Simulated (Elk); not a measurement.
## HfO2 under changes of volume

One of the cells (11.152 Å³/atom); the others are scaled copies at fixed shape and fractional positions:

```xyz
3
Lattice="0.0000 2.5575 2.5575 2.5575 0.0000 2.5575 2.5575 2.5575 0.0000" Properties=species:S:1:pos:R:3 pbc="T T T"
Hf    0.0000    0.0000    0.0000
O     3.8363    3.8363    3.8363
O     1.2788    1.2788    1.2788
```

Measurements of this composition are mostly on another form, of space group No. 14.

* Program: Elk 11.2.3 (patched build)
* Functional: PBE
* Potentials or basis: APW+lo with extra local orbitals
* rgkmax: 8
* k mesh: 9 × 9 × 9
* Occupations: fermi-dirac, width 0.05 eV
* Spin: no spin polarisation

| volume (Å³/atom) | energy over the lowest point (meV/atom) | gap on the mesh (eV) |
| --- | --- | --- |
| 10.483 | 21.92 | 4.00 |
| 10.706 | 6.88 | 3.94 |
| 10.929 | 0.00 | 3.89 |
| 11.152 | ? | ? |
| 11.375 | 6.75 | 3.78 |
| 11.598 | 19.76 | 3.73 |
| 11.821 | 37.98 | 3.68 |

**Question.** What does the run at 11.152 Å³/atom give?

**Answer.** Energy over the lowest point 0.15 meV/atom; gap on the mesh 3.83 eV.

Worked out: A Birch-Murnaghan fit of order 3 (a polynomial in V^(-2/3)) to the other rows has its minimum at 11.03 Å³/atom with B0 = V·E''(V) = 246 GPa and B' = 3.4. It gives 0.08 meV/atom at 11.152 Å³/atom, against the run's 0.15. A straight line through the other rows of the gap, of slope -2.66 eV per unit of ln V, gives 3.83 eV, against the run's 3.83.

Energies are extrapolated to zero smearing.

Caveats: spin-orbit coupling is left out, which moves the levels of the heavy elements; an odd mesh through Γ misses points on the zone boundary, where band edges often lie.

Run times: 7 timed runs behind this (PBE equation of state; inputs of 3 atoms) needed 54 to 62 s of wall time each (median 58 s), on 4 threads of Intel Xeon Platinum 8259CL (Skylake/Cascade Lake). Launch command: `OMP_NUM_THREADS=4 elk`. The hosts were shared with other jobs.
